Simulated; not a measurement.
# Rb4CdBr6: field gradients at two levels of theory

Cell: a COD entry, ions relaxed with PBE at fixed cell.

```cif
data_Rb4CdBr6
_symmetry_space_group_name_H-M 'R-3c:H'
_symmetry_Int_Tables_number 167
_cell_length_a 13.0330
_cell_length_b 13.0330
_cell_length_c 16.2680
_cell_angle_alpha 90.000
_cell_angle_beta 90.000
_cell_angle_gamma 120.000
loop_
_atom_site_label
_atom_site_type_symbol
_atom_site_symmetry_multiplicity
_atom_site_Wyckoff_symbol
_atom_site_fract_x
_atom_site_fract_y
_atom_site_fract_z
Rb1 Rb 6 a 0.0000 0.0000 0.2500
Rb3 Rb 18 e 0.0439 0.3333 0.5833
Cd Cd 6 b 0.0000 0.0000 0.0000
Br Br 36 f 0.8575 0.3644 0.4335
```

One atom of each set is listed; the run and its k-mesh use a cell of 22 atoms with edges of 9.27, 9.27, 9.27 Å.

First run. Method: Kohn–Sham DFT, PBE, plane waves and PAW, scalar-relativistic, 420 eV cutoff, Γ-centred 3×3×3 k-points, Fermi–Dirac smearing 0.02 eV.

| site | V_zz (10²¹ V/m²) | η |
| --- | --- | --- |
| Rb1 | -4.47 | 0.00 |
| Rb3 | -2.39 | 0.08 |
| Cd | -0.060 | 0.00 |
| Br | 15.06 | 0.14 |

Second run. The same atoms and settings, except that the functional is r2SCAN and the cutoff is 500 eV.

Q: What does the second run give?

A: 

| site | V_zz | η | change of V_zz |
| --- | --- | --- | --- |
| Rb1 | -4.55 | 0.00 | -0.08 |
| Rb3 | -2.42 | 0.06 | -0.03 |
| Cd | -0.053 | 0.00 | +0.01 |
| Br | 14.06 | 0.17 | -1.00 |

The largest change of V_zz is on Br, from 15.06 to 14.06. In per cent, |V_zz| changes by +1 to +2 on Rb, -7 on Br (all sites that start above 0.5).

Without spin–orbit coupling (the program notes it for Cd and Rb) the gradients can shift by some per cent, and by up to a factor of two, as the program warns.

Of two timed runs behind this (inputs of 22 atoms), the shorter took 1.9 min of wall time and the longer 2.4 min, on one thread of Arm Neoverse V1. Launch command: `dft run input.yaml --threads 1 --pin off --max-ram 3072MiB --backend cpu --events-out ev --progress --plain --runs-dir out`. The hosts were shared with other jobs. The program was a development build.
